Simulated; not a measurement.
# InGaAs2: the cost of one run

Computed with an electronic-structure code (DFT r2SCAN, scalar-relativistic, plane waves, PAW, unless a step's input says otherwise).

3 further runs of the same task are left out: 3 set aside as unsound or not needed. Runs told in other sessions of the task aren't counted.

**1. The starting structure**

Symmetry: R3m, No. 160, trigonal system. Conventional cell: a = 4.163 Å, b = 4.163 Å, c = 20.480 Å, α = 90.00°, β = 90.00°, γ = 120.00°. In (site symmetry 3m) is surrounded by 4 As at 2.59 to 2.64 Å. Around Ga (site symmetry 3m) lie 4 As at 2.45 to 2.52 Å. As (site symmetry 3m) has 1 Ga at 2.45 Å and 3 In at 2.59 Å in its first shell of neighbours. Around As (site symmetry 3m) lie 3 Ga at 2.52 Å and 1 In at 2.64 Å.

As a file:

```cif
data_structure
_symmetry_space_group_name_H-M 'P 1'
_symmetry_Int_Tables_number 1
_cell_length_a 4.1634
_cell_length_b 4.1634
_cell_length_c 20.4801
_cell_angle_alpha 90.000
_cell_angle_beta 90.000
_cell_angle_gamma 60.000
_cell_volume 307.44
loop_
_atom_site_label
_atom_site_type_symbol
_atom_site_fract_x
_atom_site_fract_y
_atom_site_fract_z
_atom_site_occupancy
In1 In 0.00000 0.00000 0.62445 1
In2 In 0.33333 0.33333 0.95778 1
In3 In 0.66667 0.66667 0.29112 1
Ga1 Ga 0.00000 0.00000 0.12483 1
Ga2 Ga 0.33333 0.33333 0.45816 1
Ga3 Ga 0.66667 0.66667 0.79149 1
As1 As 0.00000 0.00000 0.00533 1
As2 As 0.33333 0.33333 0.33866 1
As3 As 0.66667 0.66667 0.67199 1
As4 As 0.00000 0.00000 0.49540 1
As5 As 0.33333 0.33333 0.82873 1
As6 As 0.66667 0.66667 0.16206 1
```

It goes back to an entry of the Materials Project, which need not be the stable form.

It is built from the cell relaxed beforehand with the same method (25.62 Å³/atom).

**2. Zero of energy**

The cell is repeated 3 times, 12 atoms in all. Reference values: F = -57398.3969 eV; pressure -0.02 GPa; largest force 0.002 eV/Å; gap on the mesh 0.12 eV. It was computed beforehand with the settings of the runs below.

**3. Setting up a stacking-fault curve**

The cut lies on the cell's a–b face, a (0 0 -1) plane of area 15.01 Å², between layers 2.64 Å apart (As below, In above); the cell is 20.5 Å thick. Vector c is tilted by f times 1·a + 0·b (length 4.163 Å) with the atoms' Cartesian places fixed: one unrelaxed fault per cell.

**4. Point f = 0.200**

Input file input.yaml:

```yaml
crystal:
  lattice:
    - [-2.0816903671, -3.6055934814, 0.0]
    - [2.0816903671, -3.6055934814, 0.0]
    - [-0.4163380734, -0.7211186963, 20.4801242949]
  atoms:
    - { symbol: In, position: [0.9204298687, 1.0, 0.3978506564] }
    - { symbol: In, position: [0.1870965354, 0.3333333333, 0.7311839897] }
    - { symbol: In, position: [0.6537632021, 0.6666666667, 0.0645173231] }
    - { symbol: Ga, position: [0.820354869, 1.0, 0.8982256548] }
    - { symbol: Ga, position: [0.2870215357, 0.3333333333, 0.2315589881] }
    - { symbol: Ga, position: [0.5536882024, 0.6666666667, 0.5648923215] }
    - { symbol: As, position: [0.8442546384, 1.0, 0.7787268079] }
    - { symbol: As, position: [0.3109213051, 0.3333333333, 0.1120601412] }
    - { symbol: As, position: [0.5775879718, 0.6666666667, 0.4453934746] }
    - { symbol: As, position: [0.9462404238, 1.0, 0.2687978809] }
    - { symbol: As, position: [0.2129070905, 0.3333333333, 0.6021312142] }
    - { symbol: As, position: [0.4795737572, 0.6666666667, 0.9354645476] }
basis:
  ecutwfc: 500
kpoints:
  mp_grid: { grid: [9, 9, 2] }
hamiltonian:
  xc: r2scan
scf:
  occupations: { method: gaussian, width: 0.03 }
output:
  forces: true
  stress: true
  eigenvalues: true
```

Started as:

```bash
$ dft run input.yaml --threads 2 --pin off --max-ram 5120MiB --backend cpu --events-out ev --progress --plain --runs-dir out
```

Q: Estimate wall time and peak memory on 2 threads of AMD EPYC 9R45 (Zen 5), shared host.

About 1.7 min, with a peak of 2.7 GiB.
